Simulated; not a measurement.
ReSe2: band structure with r2SCAN

Crystal: ReSe2.

```
Re Se
1.0
     6.60650    0.00000    0.00000
    -3.25054    5.88107    0.00000
    -1.73319   -1.20207    6.38798
Re Se
4 8
Direct
  0.25260 0.69730 0.50570
  0.74740 0.30270 0.49430
  0.69620 0.69800 0.50630
  0.30380 0.30200 0.49370
  0.01070 0.87790 0.29110
  0.98930 0.12210 0.70890
  0.01700 0.63800 0.77800
  0.98300 0.36200 0.22200
  0.51250 0.64000 0.77720
  0.48750 0.36000 0.22280
  0.51070 0.87790 0.29110
  0.48930 0.12210 0.70890
```

```yaml
Program: an electronic-structure code
Task: band structure
Functional: r2SCAN
Potentials_or_basis: built-in PAW
Cutoff: "500 eV (not typed: the program's choice for these potentials)"
k_mesh: 5 × 5 × 4
Occupations: fermi-dirac, width 0.05 eV
Spin: no spin polarisation
Path: "[[\"X\", \"G\", \"Y\"], [\"L\", \"G\", \"Z\"], [\"N\", \"G\", \"M\"], [\"R\", \"G\"]]"
Points_for_each_segment_of_the_path: 10
```

- Pressure: 5.0 GPa
- Largest force: 2.618 eV/Å
- Band gap on the k mesh: 0.83 eV, indirect (least direct gap 0.98 eV)
- Band gap along the path: 0.83 eV, indirect (least direct gap 1.03 eV)

Forces on the atoms (eV/Å):
```
Re  -1.075 -1.044 -1.057
Re   1.075  1.044  1.057
Re   1.391  0.837  0.140
Re  -1.391 -0.837 -0.140
Se   0.179 -0.600  0.540
Se  -0.179  0.600 -0.540
Se  -0.335  0.462 -1.136
Se   0.335 -0.462  1.136
Se   0.656 -0.991  2.333
Se  -0.656  0.991 -2.333
Se  -0.410  1.308 -1.530
Se   0.410 -1.308  1.530
```

Stress tensor (GPa, compression positive):
```
 3.50 -1.18  1.27
-1.18  5.00 -2.59
 1.27 -2.59  6.43
```

Levels at the corners of the path, in eV from the valence-band top:
| point | band 92 | band 93 | band 94 | band 95 | band 96 | band 97 |
| --- | --- | --- | --- | --- | --- | --- |
| X | -0.74 | -0.31 | -0.19 | 0.84 | 1.55 | 1.56 |
| Γ | -0.35 | -0.26 | -0.21 | 1.16 | 1.53 | 1.55 |
| Y | -1.07 | -0.69 | -0.26 | 1.24 | 1.26 | 1.42 |
| L | -0.79 | -0.54 | -0.43 | 1.11 | 1.39 | 1.49 |
| Γ | -0.35 | -0.26 | -0.21 | 1.16 | 1.53 | 1.55 |
| Z | -0.89 | -0.85 | -0.50 | 0.83 | 1.28 | 1.49 |
| N | -1.00 | -0.74 | -0.35 | 0.99 | 1.32 | 1.41 |
| Γ | -0.35 | -0.26 | -0.21 | 1.16 | 1.53 | 1.55 |
| M | -1.19 | -0.66 | -0.19 | 1.05 | 1.30 | 1.32 |
| R | -0.92 | -0.53 | -0.06 | 1.23 | 1.27 | 1.39 |
| Γ | -0.35 | -0.26 | -0.21 | 1.16 | 1.53 | 1.55 |

Run time: 3.3 min on 4 threads of Intel(R) Xeon(R) Processor @ 2.50GHz (Skylake/Cascade Lake) (shared host), peak memory 2.4 GiB.

Caveat: spin-orbit coupling is left out, which moves the levels of the heavy elements; the PAW data sets come from PBE, with cores solved anew for the run's functional, which leaves a small shift of forces and pressure; forces of over 1 eV/Å show positions far from the minimum, so gaps and moduli don't describe the material at rest. r2SCAN opens gaps a little over a GGA but as a rule still falls short of measured ones.
